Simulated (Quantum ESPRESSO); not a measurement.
The system is CrBrO.

```xyz
6
Lattice="3.2320 0.0000 0.0000 0.0000 3.8630 0.0000 0.0000 0.0000 8.3600" Properties=species:S:1:pos:R:3 pbc="T T T"
Br    1.6160    0.0000    5.6848
Br    0.0000    1.9315    2.6752
Cr    0.0000    0.0000    7.5073
Cr    1.6160    1.9315    0.8527
O     1.6160    0.0000    0.2926
O     0.0000    1.9315    8.0674
```

Base run:

* Program: Quantum ESPRESSO 7.5
* Functional: LDA
* Potentials or basis: GBRV 1.5 LDA
* Cutoff: 612 eV
* Density cutoff: 4898 eV
* k mesh: 8 × 7 × 4
* Occupations: fermi-dirac, width 0.05 eV
* Spin: collinear spin, ferromagnetic start
* Starting moments: [0.0, 0.0, 3.0, 3.0, 0.0, 0.0] μB

Its results: band gap on the k mesh none (metal or under the smearing width); pressure -2.4 GPa; net moment 6.00 μB per cell; site moments Br +0.01; Cr +2.39; O +0.01 μB; largest force 0.917 eV/Å.

Q: The run is repeated on the same cell with these changes: functional from LDA to PBEsol; potentials or basis from GBRV 1.5 LDA to GBRV 1.5 PBEsol. What comes out?

A: Band gap on the k mesh 0.12 eV, indirect (least direct gap 0.26 eV); pressure 1.3 GPa; net moment 6.00 μB per cell; site moments Br +0.00; Cr +2.41; O -0.01 μB; largest force 1.084 eV/Å.

Caveats: some levels on the path didn't converge; only a ferromagnetic start was run, and an antiferromagnetic order may lie lower in energy; semilocal functionals often make such compounds metallic where correlation or magnetic order opens a gap, which also shifts bond lengths (some runs); this functional lacks dispersion, which binds the layers, so the pressure and a relaxed spacing across them are unreliable (some runs); forces of over 1 eV/Å show positions far from the minimum, so gaps and moduli don't describe the material at rest (some runs).

A k mesh can miss the band edges.

Wall-clock times with 6 atoms in the input: LDA band structure, 4 min; PBEsol band structure, 7.9 min. They ran on 2 MPI ranks of AMD EPYC 7R43 (Zen 3). Each time covers all that its run computed. The hosts were shared with other jobs, which can slow a run.
